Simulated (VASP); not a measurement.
Set up this calculation in VASP 6.6.1, as the native input.

| Property | Result |
| --- | --- |
| Task | density of states |
| Functional | PBE |
| Potentials or basis | VASP PAW PBE potentials, release 64 (La, Sb) |
| Cutoff | 520 eV |
| k mesh | 10 × 10 × 10 |
| Occupations | methfessel-paxton, width 0.1 eV |
| Spin | no spin polarisation |
| k mesh for the DOS | 15 × 15 × 15 |
| Occupations for the DOS | tetrahedron |
| Further INCAR settings | ALGO = Normal; EDIFF = 1e-06; NBANDS = 15 |

The system is LaSb.

```
La Sb
1.0
     0.00000    3.22615    3.22615
     3.22615    0.00000    3.22615
     3.22615    3.22615    0.00000
La Sb
1 1
Cartesian
  0.0000 0.0000 0.0000
  3.2261 3.2261 3.2261
```

One way to write it, as run:

POSCAR

```
LaSb                                    
1.0
    0.0000000000      3.2261452821      3.2261452821
    3.2261452821      0.0000000000      3.2261452821
    3.2261452821      3.2261452821      0.0000000000
  La              Sb            
     1     1
Direct
     0.0000000000000000    0.0000000000000000    0.0000000000000000
     0.5000000000000000    0.5000000000000000    0.5000000000000000
```

INCAR.step1

```
SYSTEM = LaSb
PREC = Accurate
ENCUT = 520
EDIFF = 1E-6
ISMEAR = 1
SIGMA = 0.1
LREAL = .False.
LASPH = .True.
NELM = 80
ALGO = Normal
ISIF = 2
LWAVE = .False.
LCHARG = .True.
LMAXMIX = 6
GGA = PE
NBANDS = 15
```

KPOINTS.step1

```
regular mesh
0
Gamma
  10 10 10
  0 0 0
```

INCAR.step2

```
SYSTEM = LaSb
PREC = Accurate
ENCUT = 520
EDIFF = 1E-6
ISMEAR = -5
SIGMA = 0.1
LREAL = .False.
LASPH = .True.
NELM = 80
ALGO = Normal
ISIF = 2
LWAVE = .False.
LCHARG = .False.
LMAXMIX = 6
GGA = PE
LORBIT = 11
NBANDS = 15
NEDOS = 1001
ICHARG = 11
```

KPOINTS.step2

```
regular mesh
0
Gamma
  15 15 15
  0 0 0
```

Potentials or basis: VASP PAW PBE potentials, release 64 (La, Sb).

Command:

```sh
$ cat potpaw_PBE.64/La/POTCAR potpaw_PBE.64/Sb/POTCAR > POTCAR
$ cp INCAR.step1 INCAR
$ cp KPOINTS.step1 KPOINTS
$ mpirun -np 1 vasp_std > vasp.out
$ cp INCAR.step2 INCAR
$ cp KPOINTS.step2 KPOINTS
$ mpirun -np 1 vasp_std > vasp.out
```

Results of the run:

```
Valence electrons inside the program's atomic spheres : La 8.49; Sb 2.56
```

Wall time 53 s on 1 thread of Intel(R) Xeon(R) 6975P-C (Granite Rapids), on a shared host, peak memory 0.31 GiB.
